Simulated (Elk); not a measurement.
# KCl (Sylvite) (Fm-3m) in Elk: a series of runs

One crystal, KCl (Sylvite), is run at these levels: LDA; tasks: equation of state.

Program: Elk 11.2.3 (patched build). These are calculated values, not measurements. Logs are shortened: lines on timing, memory, paths and dates and some standing lists are left out, and cuts for length are marked.

## (1) Starting point

It takes space group Fm-3m (No. 225, cubic). Conventional cell: a = 6.293 Å, b = 6.293 Å, c = 6.293 Å, α = 90.00°, β = 90.00°, γ = 90.00°. K (site symmetry m-3m) has 6 Cl at 3.15 Å as nearest neighbours. Cl (site symmetry m-3m) has 6 K at 3.15 Å as nearest neighbours.

## (2) Equation of state, LDA, 29.28 Å³/atom (volume scaled by 0.94)

File elk.in:

```
tasks
  0

xctype
  3

rgkmax
  10.0

gmaxvr
  20.0

lmaxapw
  10

lmaxo
  8

nrmtscf
  1.5

nxlo
  2

lorbcnd
  .true.

nempty
  8

epspot
  1e-06

epsengy
  1e-05

maxscl
  120

stype
  3

swidth
  0.001837466

tforce
  .true.

sppath
  './'

avec
  0.00000000000 5.82458624445 5.82458624445
  5.82458624445 0.00000000000 5.82458624445
  5.82458624445 5.82458624445 0.00000000000

atoms
  2
  'K.in'
  1
  0.0000000000 0.0000000000 0.0000000000   0.000 0.000 0.000
  'Cl.in'
  1
  0.5000000000 0.5000000000 0.5000000000   0.000 0.000 0.000

ngridk
  7 7 7
```

File K.in:

```
 'K'                                        : spsymb
 'potassium'                                : spname
  -19.0000                                  : spzn
   71271.84090                              : spmass
  0.458831E-06    2.4000    60.4167    500    : rminsp, rmt, rmaxsp, nrmt
   8                                        : nstsp
   1   0   1   2.00000  T                   : nsp, lsp, ksp, occsp, spcore
   2   0   1   2.00000  T
   2   1   1   2.00000  T
   2   1   2   4.00000  T
   3   0   1   2.00000  F
   3   1   1   2.00000  F
   3   1   2   4.00000  F
   4   0   1   1.00000  F
   1                                        : apword
    0.1500   0  F                           : apwe0, apwdm, apwve
   0                                        : nlx
  5    : nlorb
   0   2                                    : lorbl, lorbord
    0.1500   0  F                           : lorbe0, lorbdm, lorbve
    0.1500   1  F
   1   2                                    : lorbl, lorbord
    0.1500   0  F                           : lorbe0, lorbdm, lorbve
    0.1500   1  F
   0   2                                    : lorbl, lorbord
    0.1500   0  F                           : lorbe0, lorbdm, lorbve
   -1.2928   0  T
   1   2                                    : lorbl, lorbord
    0.1500   0  F                           : lorbe0, lorbdm, lorbve
   -0.6889   0  T
   2   2
    0.3000   0  F
    0.3000   1  F
```

File Cl.in:

```
 'Cl'                                       : spsymb
 'chlorine'                                 : spname
  -17.0000                                  : spzn
   64626.86550                              : spmass
  0.485071E-06    2.2000    34.3879    400    : rminsp, rmt, rmaxsp, nrmt
   7                                        : nstsp
   1   0   1   2.00000  T                   : nsp, lsp, ksp, occsp, spcore
   2   0   1   2.00000  T
   2   1   1   2.00000  T
   2   1   2   4.00000  T
   3   0   1   2.00000  F
   3   1   1   2.00000  F
   3   1   2   3.00000  F
   1                                        : apword
    0.1500   0  F                           : apwe0, apwdm, apwve
   0                                        : nlx
  4    : nlorb
   0   2                                    : lorbl, lorbord
    0.1500   0  F                           : lorbe0, lorbdm, lorbve
    0.1500   1  F
   1   2                                    : lorbl, lorbord
    0.1500   0  F                           : lorbe0, lorbdm, lorbve
    0.1500   1  F
   0   2                                    : lorbl, lorbord
    0.1500   0  F                           : lorbe0, lorbdm, lorbve
   -0.7601   0  T
   2   2
    0.3000   0  F
    0.3000   1  F
```

Potentials or basis: APW+lo converged.

Launch:

```
OMP_NUM_THREADS=2 elk
```

INFO.OUT:

```text
┌─────────────────────────┐
│ Elk code version 11.2.3 │
└─────────────────────────┘

All units are atomic (Hartree, Bohr, etc.)

┌─────────────────────────────────────────────────┐
│ Ground-state run starting from atomic densities │
└─────────────────────────────────────────────────┘

Lattice vectors :
   0.000000000       5.824586244       5.824586244
   5.824586244       0.000000000       5.824586244
   5.824586244       5.824586244       0.000000000

Reciprocal lattice vectors :
 -0.5393675227      0.5393675227      0.5393675227
  0.5393675227     -0.5393675227      0.5393675227
  0.5393675227      0.5393675227     -0.5393675227

Unit cell volume      :    395.2075533
Brillouin zone volume :   0.6276454267

Muffin-tin inner radius fraction :   0.1000000000E-01

Nuclei treated as point charges

Species : 1 (K)
 parameters loaded from : K.in
 name : potassium
 nuclear charge    :   -19.00000000
 electronic charge :    19.00000000
 atomic mass :    71271.84090
 muffin-tin radius :    2.400000000
 number of radial points in muffin-tin :    749
 inner part over the whole radius :   0.9995722189E-02
 number on inner part of muffin-tin    :    532
 approximate nuclear radius :   0.6514746337E-04
 number of mesh points to nuclear radius :    254
 atomic positions (lattice), magnetic fields (Cartesian) :
  1 :   0.00000000  0.00000000  0.00000000    0.00000000  0.00000000  0.00000000

Species : 2 (Cl)
 parameters loaded from : Cl.in
 name : chlorine
 nuclear charge    :   -17.00000000
 electronic charge :    17.00000000
 atomic mass :    64626.86550
 muffin-tin radius :    2.200000000
 number of radial points in muffin-tin :    597
 inner part over the whole radius :   0.9857156709E-02
 number on inner part of muffin-tin    :    422
 approximate nuclear radius :   0.6305718926E-04
 number of mesh points to nuclear radius :    201
 atomic positions (lattice), magnetic fields (Cartesian) :
  1 :   0.50000000  0.50000000  0.50000000    0.00000000  0.00000000  0.00000000

Total number of atoms per unit cell :    2
Total muffin-tin volume :    102.5080739
 ratio of muffin-tin to unit cell volume :   0.2593778207

Spin treatment :
 spin-unpolarised

Number of Bravais lattice symmetries :   48
Number of crystal symmetries         :   48
Crystal has inversion symmetry
Real symmetric eigensolver will be used

k-point grid :      7     7     7
k-point offset :    0.000000000       0.000000000       0.000000000
k-point set is reduced with full crystal symmetry group
Total number of k-points :       20

Muffin-tin radius times maximum |G+k| :    10.00000000
 using average radius
Maximum |G+k| for APW functions       :    4.347826087
Maximum (1/2)|G+k|²                   :    9.451795841
Maximum |G| for potential and density :    20.00000000
Constant for pseudocharge density :   12
 order of it for each species :   19  19
 order of it for pair densities of each species (exact exchange by exxq0 0: 21) :   19  17
Radial integration step length :    1

G-vector grid sizes :     54    54    54
Number of G-vectors :    53377

Maximum angular momentum used for
 APW functions            :   10
 outer part of muffin-tin :    8
 inner part of muffin-tin :    2

Total nuclear charge    :   -36.00000000
Total core charge       :    20.00000000
Total valence charge    :    16.00000000
Total excess charge     :    0.000000000
Total electronic charge :    36.00000000

Effective Wigner radius, rₛ :    1.378726243

Number of empty states         :     16
Total number of valence states :     25
Total number of core states    :     20

Conduction state local-orbitals added automatically
Third-order local-orbitals added for an l without core states : F
Total number of local-orbitals :    217

Exchange-correlation functional :      3     0     0
 Perdew-Wang/Ceperley-Alder, Phys. Rev. B 45, 13244 (1992)
 gradient requirement :    0
 local density approximation (LDA)

Smearing type :    3
[... 16 lines left out ...]

Energies :
 Fermi                       :    -0.11014503144665
 sum of occupied eigenvalues :     -611.03226029886
 electron kinetic            :      1067.0516053962
 core electron kinetic       :      1011.6870490642
 Coulomb                     :     -2069.4197835504
 Coulomb potential           :     -1595.5406231930
 nuclear-nuclear             :     -158.12830461974
 electron-nuclear            :     -2229.5439474153
 Madelung                    :     -1271.6494719539
 xc potential                :     -82.543242502088
 exchange                    :     -56.020331723461
 correlation                 :     -2.8557617197790
 electron entropic           :    -0.43501248336135E-11
 total energy                :     -1061.2442715975

Density of states at Fermi energy :   0.5442407263E-07
 (states/Hartree/unit cell)

Estimated indirect band gap :   0.2121363839
 from k-point 1 to k-point 1
Estimated direct band gap   :   0.2121363839
 at k-point 1

Charges :
 core                        :    20.00000000
 valence                     :    16.00000000
 interstitial                :    2.591268771
 muffin-tins (core leakage)
  species : 1 (K)
   atom 1                    :    17.55417141     ( -0.6256134792E-06)
  species : 2 (Cl)
   atom 1                    :    15.85455982     (  0.1405112979E-04)
 total in muffin-tins        :    33.40873123
 total calculated charge     :    35.99997896
 total charge                :    36.00000000
 error                       :   0.2104013123E-04

┌─────────────────┐
│ Loop number : 2 │
└─────────────────┘

Energies :
 Fermi                       :    -0.10858859743930
 sum of occupied eigenvalues :     -610.98828090199
 electron kinetic            :      1066.6287656976
 core electron kinetic       :      1011.4294624086
 Coulomb                     :     -2069.4044178606
 Coulomb potential           :     -1595.5476234765
 nuclear-nuclear             :     -158.12830461974
 electron-nuclear            :     -2229.5065923726
 Madelung                    :     -1271.6306061223
 xc potential                :     -82.069423123018
 exchange                    :     -56.018519110620
 correlation                 :     -2.8556772793898
 electron entropic           :    -0.43481671073954E-11
 total energy                :     -1061.6498485531

Density of states at Fermi energy :   0.5442197584E-07
 (states/Hartree/unit cell)

Estimated indirect band gap :   0.2115226232
 from k-point 1 to k-point 1
Estimated direct band gap   :   0.2115226232
 at k-point 1

Charges :
 core                        :    20.00000000
 valence                     :    16.00000000
 interstitial                :    2.594348347
 muffin-tins (core leakage)
  species : 1 (K)
   atom 1                    :    17.55488455     ( -0.6256399541E-06)
  species : 2 (Cl)
   atom 1                    :    15.85076710     (  0.1406134377E-04)
 total in muffin-tins        :    33.40565165
 total calculated charge     :    35.99997895
 total charge                :    36.00000000
 error                       :   0.2105088819E-04

RMS change in Kohn-Sham potential (target) :   0.1123998939     (  0.1000000000E-05)
Absolute change in total energy (target)   :   0.4055769556     (  0.1000000000E-04)

[... 12 loops left out; their totals and residuals stand in TOTENERGY.OUT and RMSDVS.OUT ...]

┌──────────────────┐
│ Loop number : 15 │
└──────────────────┘

Energies :
 Fermi                       :     0.21490109315395E-01
 sum of occupied eigenvalues :     -607.11819473423
 electron kinetic            :      1066.6013304674
 core electron kinetic       :      1011.7116815234
 Coulomb                     :     -2068.7673494791
 Coulomb potential           :     -1595.9876222450
 nuclear-nuclear             :     -158.12830461974
 electron-nuclear            :     -2227.8385777739
 Madelung                    :     -1270.7735383566
 xc potential                :     -77.731902956677
 exchange                    :     -55.934609875593
 correlation                 :     -2.8515468214058
 electron entropic           :    -0.42572606777425E-11
 total energy                :     -1060.9521757087

Density of states at Fermi energy :   0.5442043007E-07
 (states/Hartree/unit cell)

Estimated indirect band gap :   0.1820746967
 from k-point 1 to k-point 1
Estimated direct band gap   :   0.1820746967
 at k-point 1

Charges :
 core                        :    20.00000000
 valence                     :    16.00000000
 interstitial                :    2.751563129
 muffin-tins (core leakage)
  species : 1 (K)
   atom 1                    :    17.59259172     ( -0.6267205386E-06)
  species : 2 (Cl)
   atom 1                    :    15.65584515     (  0.1414143642E-04)
 total in muffin-tins        :    33.24843687
 total calculated charge     :    35.99997884
 total charge                :    36.00000000
 error                       :   0.2115754902E-04

RMS change in Kohn-Sham potential (target) :   0.1381889793E-07 (  0.1000000000E-05)
Absolute change in total energy (target)   :   0.9261695368E-05 (  0.1000000000E-04)

Convergence targets achieved

┌──────────────────┐
│ Loop number : 16 │
└──────────────────┘

Energies :
 Fermi                       :     0.21490099197193E-01
 sum of occupied eigenvalues :     -607.11819522731
 electron kinetic            :      1066.6013299154
 core electron kinetic       :      1011.7116813753
 Coulomb                     :     -2068.7673493909
 Coulomb potential           :     -1595.9876221734
 nuclear-nuclear             :     -158.12830461974
 electron-nuclear            :     -2227.8385776123
 Madelung                    :     -1270.7735383042
 xc potential                :     -77.731902969314
 exchange                    :     -55.934609871622
 correlation                 :     -2.8515468213570
 electron entropic           :    -0.42572602579750E-11
 total energy                :     -1060.9521761685

Density of states at Fermi energy :   0.5442043075E-07
 (states/Hartree/unit cell)

Estimated indirect band gap :   0.1820746951
 from k-point 1 to k-point 1
Estimated direct band gap   :   0.1820746951
 at k-point 1

Charges :
 core                        :    20.00000000
 valence                     :    16.00000000
 interstitial                :    2.751563119
 muffin-tins (core leakage)
  species : 1 (K)
   atom 1                    :    17.59259172     ( -0.6267204249E-06)
  species : 2 (Cl)
   atom 1                    :    15.65584516     (  0.1414143462E-04)
 total in muffin-tins        :    33.24843688
 total calculated charge     :    35.99997884
 total charge                :    36.00000000
 error                       :   0.2115754741E-04

┌──────────────────────────────┐
│ Self-consistent loop stopped │
└──────────────────────────────┘

Wrote STATE.OUT

Forces :
 species :    1 (K)
  atom :    1
   Hellmann-Feynman          :    -0.00000000   -0.00000000   -0.00000000
   IBS                       :     0.00000000    0.00000000    0.00000000
   total force               :    -0.00000000    0.00000000   -0.00000000
   total magnitude           :     0.00000000
 species :    2 (Cl)
  atom :    1
   Hellmann-Feynman          :    -0.00000000    0.00000000   -0.00000000
   IBS                       :     0.00000000   -0.00000000    0.00000000
   total force               :     0.00000000   -0.00000000    0.00000000
   total magnitude           :     0.00000000
```

Wall time 36 s (2 threads of Arm Neoverse V2, shared host); peak memory 0.24 GiB.

What came out:

| Quantity | Value |
| --- | --- |
| Free energy | -28869.9795 eV |
| Band gap on the k mesh | 4.95 eV, direct |

## (3) Equation of state, LDA, 29.90 Å³/atom (volume scaled by 0.96)

Edit elk.in of step 2 so:

```diff
@@ -52,5 +52,5 @@
 avec
-  0.00000000000 5.82458624445 5.82458624445
-  5.82458624445 0.00000000000 5.82458624445
-  5.82458624445 5.82458624445 0.00000000000
+  0.00000000000 5.86560580888 5.86560580888
+  5.86560580888 0.00000000000 5.86560580888
+  5.86560580888 5.86560580888 0.00000000000
```

K.in is that of step 2.

Cl.in is that of step 2.

Potentials or basis: APW+lo converged.

Launch:

```
OMP_NUM_THREADS=2 elk
```

It took 37 s on 2 threads of Arm Neoverse V2, shared host; peak memory 0.24 GiB.

Results (log left out):

```yaml
Free_energy: -28869.9706 eV
Band_gap_on_the_k_mesh: 4.88 eV, direct
```

## (4) Equation of state, LDA, 30.53 Å³/atom (volume scaled by 0.98)

Edit elk.in of step 3 so:

```diff
@@ -52,5 +52,5 @@
 avec
-  0.00000000000 5.86560580888 5.86560580888
-  5.86560580888 0.00000000000 5.86560580888
-  5.86560580888 5.86560580888 0.00000000000
+  0.00000000000 5.90605954113 5.90605954113
+  5.90605954113 0.00000000000 5.90605954113
+  5.90605954113 5.90605954113 0.00000000000
```

K.in is that of step 3.

Cl.in is that of step 3.

Launch:

```
OMP_NUM_THREADS=2 elk
```

Wall time 38 s (2 threads of Arm Neoverse V2, shared host); peak memory 0.24 GiB.

Results (log left out):

- Free energy: -28869.9590 eV
- Band gap on the k mesh: 4.81 eV, direct

## (5) Equation of state, LDA, 31.15 Å³/atom

Edit elk.in of step 4 so:

```diff
@@ -52,5 +52,5 @@
 avec
-  0.00000000000 5.90605954113 5.90605954113
-  5.90605954113 0.00000000000 5.90605954113
-  5.90605954113 5.90605954113 0.00000000000
+  0.00000000000 5.94596655935 5.94596655935
+  5.94596655935 0.00000000000 5.94596655935
+  5.94596655935 5.94596655935 0.00000000000
```

K.in is that of step 4.

Cl.in is that of step 4.

Launch:

```
OMP_NUM_THREADS=2 elk
```

Wall time 38 s (2 threads of Arm Neoverse V2, shared host); peak memory 0.25 GiB.

The run converged. Its results:

| Quantity | Value |
| --- | --- |
| Free energy | -28869.9449 eV |
| Band gap on the k mesh | 4.74 eV, direct |

Caveat: an odd mesh through Γ misses points on the zone boundary, where band edges often lie.

## (6) Equation of state, LDA, 31.77 Å³/atom (volume scaled by 1.02)

Edit elk.in of step 5 so:

```diff
@@ -52,5 +52,5 @@
 avec
-  0.00000000000 5.94596655935 5.94596655935
-  5.94596655935 0.00000000000 5.94596655935
-  5.94596655935 5.94596655935 0.00000000000
+  0.00000000000 5.98534496883 5.98534496883
+  5.98534496883 0.00000000000 5.98534496883
+  5.98534496883 5.98534496883 0.00000000000
```

K.in is that of step 5.

Cl.in is that of step 5.

Potentials or basis: APW+lo converged.

Launch:

```
OMP_NUM_THREADS=2 elk
```

Wall time 39 s (2 threads of Arm Neoverse V2, shared host); peak memory 0.25 GiB.

Results (log left out):

```
Free energy            : -28869.9286 eV
Band gap on the k mesh : 4.68 eV, direct
```

Caveat: an odd mesh through Γ misses points on the zone boundary, where band edges often lie.

## (7) Equation of state, LDA, 32.40 Å³/atom (volume scaled by 1.04)

Edit elk.in of step 6 so:

```diff
@@ -52,5 +52,5 @@
 avec
-  0.00000000000 5.98534496883 5.98534496883
-  5.98534496883 0.00000000000 5.98534496883
-  5.98534496883 5.98534496883 0.00000000000
+  0.00000000000 6.02421193434 6.02421193434
+  6.02421193434 0.00000000000 6.02421193434
+  6.02421193434 6.02421193434 0.00000000000
```

K.in is that of step 6.

Cl.in is that of step 6.

Launch:

```
OMP_NUM_THREADS=2 elk
```

Wall time 42 s (2 threads of Arm Neoverse V2, shared host); peak memory 0.25 GiB.

Results (log left out):

```
Free energy            : -28869.9105 eV
Band gap on the k mesh : 4.62 eV, direct
```

Caveat: an odd mesh through Γ misses points on the zone boundary, where band edges often lie.

## (8) Equation of state, LDA, 33.02 Å³/atom (volume scaled by 1.06)

Edit elk.in of step 7 so:

```diff
@@ -52,5 +52,5 @@
 avec
-  0.00000000000 6.02421193434 6.02421193434
-  6.02421193434 0.00000000000 6.02421193434
-  6.02421193434 6.02421193434 0.00000000000
+  0.00000000000 6.06258374567 6.06258374567
+  6.06258374567 0.00000000000 6.06258374567
+  6.06258374567 6.06258374567 0.00000000000
```

K.in is that of step 7.

Cl.in is that of step 7.

Launch:

```
OMP_NUM_THREADS=2 elk
```

Run time: 41 s. Hardware: 2 threads of Arm Neoverse V2, shared host; peak memory 0.26 GiB.

It converged, with:

* Free energy: -28869.8908 eV
* Band gap on the k mesh: 4.56 eV, direct

Caveat: an odd mesh through Γ misses points on the zone boundary, where band edges often lie.

## (9) Equation of state, LDA

Potentials or basis: APW+lo converged.

No new run: the results of the series are fitted here.

Results:

| Quantity | Value |
| --- | --- |
| Equilibrium volume | 28.05 Å³/atom (rough: see the caveat) |
| Bulk modulus | 24 GPa (rough) |

Energy against volume, from the lowest point:
```tsv
volume (Å³/atom)	energy (meV/atom)
29.282	0.00
29.905	4.41
30.528	10.24
31.151	17.29
31.774	25.42
32.397	34.47
33.020	44.33
```

Caveat: the minimum lies near or beyond the end of the volumes run.
